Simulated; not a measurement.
# YC2: the effect of Hubbard term

Crystal: YC2.

```
Y C
1.0
    -1.83855    1.83855    3.09410
     1.83855   -1.83855    3.09410
     1.83855    1.83855   -3.09410
Y C
1 2
Direct
  0.00000 0.00000 0.00000
  0.60490 0.60490 0.00000
  0.39510 0.39510 0.00000
```

Alike in all runs:

- Program: an electronic-structure code
- Task: band structure
- Functional: r2SCAN
- Potentials or basis: built-in PAW
- Cutoff: 500 eV
- Density cutoff: 2000 eV
- k mesh: 10 × 10 × 10
- Occupations: fermi-dirac, width 0.05 eV
- Spin: no spin polarisation
- Path: [["G", "X", "Y", "S", "G", "Z", "S1", "N", "P", "Y1", "Z"], ["X", "P"]]
- Points for each segment of the path: 14
- Hubbard projectors: ortho-atomic (the default)
- Double counting: fll (the default)

Problem. One run gave: pressure -0.6 GPa; largest force 0.35 eV/Å. Which Hubbard term did it use?
A. Y d U = 8 eV
B. Y d U = 1 eV
C. none
D. Y d U = 3 eV
E. Y d U = 6 eV

Solution. C.

```tsv
Hubbard term	pressure (GPa)	largest force (eV/Å)
none	-0.6	0.35
Y d U = 2 eV	1.6	0.20
Y d U = 3 eV	2.7	0.16
Y d U = 4 eV	3.9	0.14
Y d U = 5 eV	5.1	0.12
Y d U = 6 eV	6.4	0.09
Y d U = 8 eV	9.1	0.02
Y d U = 1 eV	0.5	0.28
```

Caveats: the PAW data sets come from PBE, with cores solved anew for the run's functional, which leaves a small shift of forces and pressure; U without spin polarisation on a metal has little footing (some runs); the U is typed as a test and isn't derived for this compound (some runs).

Not every run made on this cell is shown here.

Wall time of the runs with 3 atoms in the input: r2SCAN band structure, 7.1 s; r2SCAN+U band structure (7 runs), 7.1 to 8.7 s each. They ran on 2 threads of Arm Neoverse V2. Launch command: `dft run input.yaml --threads 2 --pin off --max-ram 5632MiB --backend cpu --events-out ev --progress --plain --runs-dir out`. The times give a sense of scale, and aren't a controlled comparison. The hosts were shared, so the times are rough. The program was a development build.
